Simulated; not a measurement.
## Settings compared: LaRu₂

input.yaml:

```yaml
crystal:
  lattice:
    - [0.0, 3.881109, 3.881109]
    - [3.881109, 0.0, 3.881109]
    - [3.881109, 3.881109, 0.0]
  atoms:
    - { symbol: Ru, position: [0.625, 0.625, 0.625] }
    - { symbol: Ru, position: [0.125, 0.625, 0.625] }
    - { symbol: Ru, position: [0.625, 0.625, 0.125] }
    - { symbol: Ru, position: [0.625, 0.125, 0.625] }
    - { symbol: La, position: [0.0, 0.0, 0.0] }
    - { symbol: La, position: [0.25, 0.25, 0.25] }
  symmetry: { tolerance: 0.0003 }
kpoints:
  mp_grid: { grid: [4, 4, 4], shift: [0, 0, 0] }
magnetization:
  spin_polarized: false
scf:
  occupations: { method: cold, width: 0.0237 }
hamiltonian:
  pseudopotentials: { kind: paw }
  xc: pbe
basis:
  ecutwfc: 420
output:
  forces: true
  stress: true
  eigenvalues: true
relax:
  max_steps: 40
  cell: {}
```

Run with:

```bash
dft run input.yaml --threads 1 --pin off --max-ram 2560MiB --backend cpu --events-out ev --progress --plain --runs-dir out
```

Origin of the cell: a database entry, scaled a little.

Output of this run (shortened):

```
SCF iter   1: F=—  HF=-36015.352354 eV  Δρ=1.31e-2  dr2=1.48e-1  defer=2
SCF iter   2: F=—  HF=-36015.330799 eV  S|Δr|=    0.00e0  Δρ=4.35e-3  dr2=1.55e-2  defer=23
SCF iter   3: F=—  HF=-36015.327756 eV  S|Δr|=    0.00e0  Δρ=1.52e-3  dr2=2.31e-3  defer=25
SCF iter   4: F=—  HF=-36015.327363 eV  S|Δr|=    0.00e0  Δρ=3.28e-4  dr2=1.42e-4  defer=25
SCF iter   5: F=—  HF=-36015.327348 eV  S|Δr|=    0.00e0  Δρ=6.75e-5  dr2=7.01e-6  defer=25
SCF iter   6: F=—  HF=-36015.327333 eV  S|Δr|=    0.00e0  Δρ=2.43e-5  dr2=6.32e-7  defer=25
SCF iter   7: F=-36015.327333 eV  HF=-36015.327333 eV  S|Δr|=    0.00e0  Δρ=9.04e-6  dr2=4.46e-8
relax step   1: F+E_penalty+E_count = -36015.327333 eV  Δ(F+E_penalty+E_count) = +0.000e0 eV  max|allowed force component| = 1.205e-18 eV/Å  Δτ_max = 0.0000 Å  P = -2.924 GPa  Ω = 116.922 Å³ […]
relax step   2: F+E_penalty+E_count = -36015.301708 eV  Δ(F+E_penalty+E_count) = +2.563e-2 eV  max|allowed force component| = 3.951e-18 eV/Å  Δτ_max = 0.0000 Å  P = +4.729 GPa  Ω = 110.926 Å³ […]
relax step   3: F+E_penalty+E_count = -36015.351042 eV  Δ(F+E_penalty+E_count) = -2.371e-2 eV  max|allowed force component| = 4.385e-18 eV/Å  Δτ_max = 0.0000 Å  P = -0.164 GPa  Ω = 114.556 Å³ […]
relax step   4: F+E_penalty+E_count = -36015.351138 eV  Δ(F+E_penalty+E_count) = -9.636e-5 eV  max|allowed force component| = 5.301e-18 eV/Å  Δτ_max = 0.0000 Å  P = -0.002 GPa  Ω = 114.425 Å³ […]
relax step   5: F+E_penalty+E_count = -36015.350589 eV  Δ(F+E_penalty+E_count) = +5.489e-4 eV  max|allowed force component| = 4.481e-18 eV/Å  Δτ_max = 0.0000 Å  P = +0.003 GPa  Ω = 114.425 Å³  stress off target by 3.39e-3 GPa […]
SCF 5 converged in 5 iterations: F = -36015.350589 eV  dr2 = 1.42e-11
basis re-selected at this cell: Δ(F+E_penalty+E_count) = +5.489e-4 eV, ΔP = +0.005 GPa vs the last step (what re-selecting the basis moved, of the pressure what is left beyond the Pulay corre […]
SCF converged after 5 iterations
Stability not checked: this state was not tested for a lower state beside it, because cold or Methfessel-Paxton smearing, or corrected tetrahedra, fill the levels in a way that the test cannot read (fill_not_monotonic; […]
Free energy (F): -36015.350589 eV
Harris-Foulkes:  -36015.350589 eV  (|F-HF|=0.00e0)
Internal energy: -36015.347735 eV  (E = F + TS)
E sigma→0 (E₀):  -36015.349638 eV
Entropy (-TS):   -0.002854 eV (-0.476 meV/atom)
Fermi energy:    17.947874 eV
--- Per-component energies (eV) ---
  E_band       = -436.889236
  E_kinetic    = 2452.171563
  E_local      = -7507.210215  (includes V_loc(G=0)·N_el)
  E_nonlocal   = 1571.375713
  E_hartree    = 2660.319179
  E_xc         = -1042.003795
  E_vxc        = -1253.401798  (∫ρ·V_xc dr)
  E_paw        = -24680.297712  (= ΣΔE_a)
  E_vpaw       = -1020.462258  (= ΣTr[D̂ρ^β])
  E_aug_tail   = -0.000703  (compensation charges beyond the density's cutoff)
  E_ewald      = -9469.701765
  E_smearing   = -0.002854  (= −TS)
  Σ components = -36015.350589   (vs F -36015.350589, Δ=0.00e0)
--- Forces (eV/Å), atoms counted from 1 ---
  atom   1  Ru     0.000000    -0.000000    -0.000000
  atom   2  Ru    -0.000000    -0.000000     0.000000
  atom   3  Ru    -0.000000     0.000000    -0.000000
  atom   4  Ru    -0.000000    -0.000000    -0.000000
  atom   5  La     0.000000     0.000000     0.000000
  atom   6  La     0.000000    -0.000000    -0.000000
  max |Σ_I F_I| component: 2.31e-18 eV/Å
--- Stress (GPa, compression-positive) ---
        0.003389      -0.000000       0.000000
       -0.000000       0.003389      -0.000000
        0.000000      -0.000000       0.003389
  P = ⅓ Tr σ = 0.0034 GPa (0.034 kbar)
--- Relaxed structure (4 steps of the walk, 3 accepted, 1 SCFs on fresh bases) ---
  F+E_penalty+E_count = -36015.350589 eV   max|allowed force component| = 4.481e-18 eV/Å   (the final SCF, on the basis selected at the relaxed cell)
  cell:  # Å, volume = 114.4252 Å³
    - [0.0, 3.853280, 3.853280]
    - [3.853280, 0.0, 3.853280]
    - [3.853280, 3.853280, 0.0]
  atoms:
    - { symbol: Ru, position: [0.625000, 0.625000, 0.625000] }
    - { symbol: Ru, position: [0.125000, 0.625000, 0.625] }
    - { symbol: Ru, position: [0.625000, 0.625000, 0.125000] }
    - { symbol: Ru, position: [0.625000, 0.125000, 0.625] }
    - { symbol: La, position: [0.0, 0.0, 0.0] }
    - { symbol: La, position: [0.25, 0.25, 0.25] }
```

The same input was run again with these changes:

1. `accuracy` default → medium
2. `scf.occupations.width` 0.0237 → default; `scf.occupations.method` cold → tetrahedron_uncorrected
3. `scf.eigensolver.kind` default → davidson; `basis.xc_grid` default → 3
4. `relax.max_steps` 40 → 1; `scf.max_iter` default → 80

```json
{"run": "base", "end": "converged", "SCF iterations": "32", "volume (Å³/atom)": "19.07", "max force component (eV/Å)": "0.000", "moment (μB)": "–", "ΔE(σ→0) (meV/atom)": "0"}
{"run": "1", "end": "converged", "SCF iterations": "32", "volume (Å³/atom)": "19.07", "max force component (eV/Å)": "0.000", "moment (μB)": "–", "ΔE(σ→0) (meV/atom)": "0.00"}
{"run": "2", "end": "converged", "SCF iterations": "34", "volume (Å³/atom)": "19.11", "max force component (eV/Å)": "0.000", "moment (μB)": "–", "ΔE(σ→0) (meV/atom)": "5.80"}
{"run": "3", "end": "converged", "SCF iterations": "36", "volume (Å³/atom)": "19.07", "max force component (eV/Å)": "0.000", "moment (μB)": "–", "ΔE(σ→0) (meV/atom)": "0.00"}
{"run": "4", "end": "relaxation steps ran out", "SCF iterations": "10", "volume (Å³/atom)": "–", "max force component (eV/Å)": "–", "moment (μB)": "–", "ΔE(σ→0) (meV/atom)": "–"}
```

Energies are compared only where functional, datasets, charge and starting cell are the same.

Caveats of the base run: no moments, though an odd count or open d shells may carry them; no spin-orbit coupling, though heavy elements are present; the k mesh is coarse if the cell is a metal; the relaxation held the start's symmetry, so the end may be a saddle point.

Run 2: forces and stress under tetrahedra may miss the slope of the energy.

The base run took 24 s of wall time on 1 CPU thread(s) of a shared host, from the program's own first density.
